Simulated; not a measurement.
# SnAs: elastic constants from stress and strain

```
CELL_PARAMETERS angstrom
0.00000 2.84050 2.84050
2.84050 0.00000 2.84050
2.84050 2.84050 0.00000
ATOMIC_POSITIONS crystal
Sn 0.00000 0.00000 0.00000
As 0.50000 0.50000 0.50000
```

Atoms are numbered in the order listed.

The cell is COD entry 9008723, as deposited and not checked against the literature; nothing was relaxed. It differs from other determinations.

Spin–orbit coupling is left out, though it moves levels of the heavy atoms by tenths of an eV or more.

Theory: DFT, PBE, all-electron LAPW, scalar-relativistic.

Settings: a Γ-centred 11×11×11 k mesh, Fermi–Dirac smearing of 0.05 eV, basis error target 0.5 meV/atom, no spin polarisation.

The unstrained cell is at 4.75 GPa. Large strains and very small stresses are left out. Each strain is applied once, with fractional coordinates held (clamped ions), and σ below is the change of stress, positive in tension. One finite strain gives stress–strain coefficients at this pressure with an error of the order of the strain times third-order constants, a few per cent for each per cent of strain. In a metal the k mesh adds noise of tens of per cent to soft shears.

(1) Estimate the stiffness probed by this change, and the stress that it gives: z strained by +3 % at fixed volume.

(2) Estimate the stiffness probed by this change, and the stress that it gives: x and y strained by +1.5 %, z held.

(3) What do those two numbers (x and y strained by +1.5 %, z held) give for C11, and is the cell stable to tetragonal shear?

Answers

(1) σzz − σxx = 6.58 GPa and εzz − εxx = 0.0447, so C11 − C12 = (σzz − σxx)/(εzz − εxx) = 147 GPa.

(2) σxx = 3.05 GPa, σzz = 0.95 GPa and εxx = εyy = 0.0150, so C12 = σzz/(2εxx) = 32 GPa and C11 + C12 = σxx/εxx = 203 GPa.

(3) C11 = 203 − 32 = 171 GPa and C11 − C12 = 139 GPa: positive, so stable to it.

Timing: 3 timed runs behind this (inputs of 2 atoms) took 20 to 21 s of wall time each, on one thread of Intel Xeon Platinum 8559C (Emerald Rapids), where recorded. Launch command: `dft run input.yaml --threads 1 --pin off --max-ram 2048MiB --backend cpu --events-out ev --progress --plain --runs-dir out`. Some hosts were shared, and the program was a development build.
